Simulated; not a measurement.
WN₂ (R-3m), clamped-ion strain scan

Computed with DFT PBEsol, scalar-relativistic, plane waves, PAW. The runs took a 420 eV cutoff, a Γ-centred 12×12×12 mesh and Gaussian smearing (0.03 eV). Spin–orbit coupling is left out, which matters for the heavy elements here. No spin polarisation. Energies are free energies at this smearing, counted from the undisturbed cell; pressure is positive in compression.

The starting cell (relaxed at this level; it needn't be the usual structure):

```xyz
3
Lattice="1.4958 0.8636 5.1822 -1.4958 0.8636 5.1822 0.0000 -1.7272 5.1822" Properties=species:S:1:pos:R:3 pbc="T T T"
W     0.0000    0.0000    0.0000
N     0.0000    0.0000    4.1448
N     0.0000    0.0000   11.4018
```

The cell holds layers and no dispersion correction was added, so their binding is poorly described.

The cell is strained by ε times the Voigt pattern (0, 1, 0, 0, 0, 0) (xx, yy, zz, yz, xz, xy; engineering shear) with fractional coordinates fixed.

| ε | ΔE (meV/atom) | stress summed along the pattern (GPa, tension positive) | pressure (GPa) | gap on the mesh (eV) |
| --- | --- | --- | --- | --- |
| -0.1500 | 806.1 | -152.37 | 79.0 | 0.23 |
| -0.1125 | 413.0 | -100.27 | 51.3 | 0.17 |
| -0.0750 | ? | -58.31 | 29.6 | 0.00 |
| -0.0375 | ? | -25.41 | 12.9 | ? |
| 0.0000 | 0.0 | -0.01 | 0.0 | 0.23 |
| 0.0375 | 31.0 | 18.72 | -9.8 | 0.00 |
| 0.0750 | 111.7 | 32.08 | -17.1 | 0.00 |
| 0.1125 | 227.5 | 41.20 | -22.7 | 0.00 |
| 0.1312 | ? | 44.47 | ? | 0.02 |
| 0.1500 | 366.5 | 47.07 | -26.8 | 0.04 |

Problem. Give the withheld values.

Solution. ΔE (meV/atom) at ε = -0.0750: 167.2; ΔE (meV/atom) at ε = -0.0375: 38.0; gap on the mesh (eV) at ε = -0.0375: 0.15; ΔE (meV/atom) at ε = 0.1312: 294.5; pressure (GPa) at ε = 0.1312: -24.9.

Cost: 10 runs of about 2.7 core-minutes in all, on Arm Neoverse V1 (shared hosts).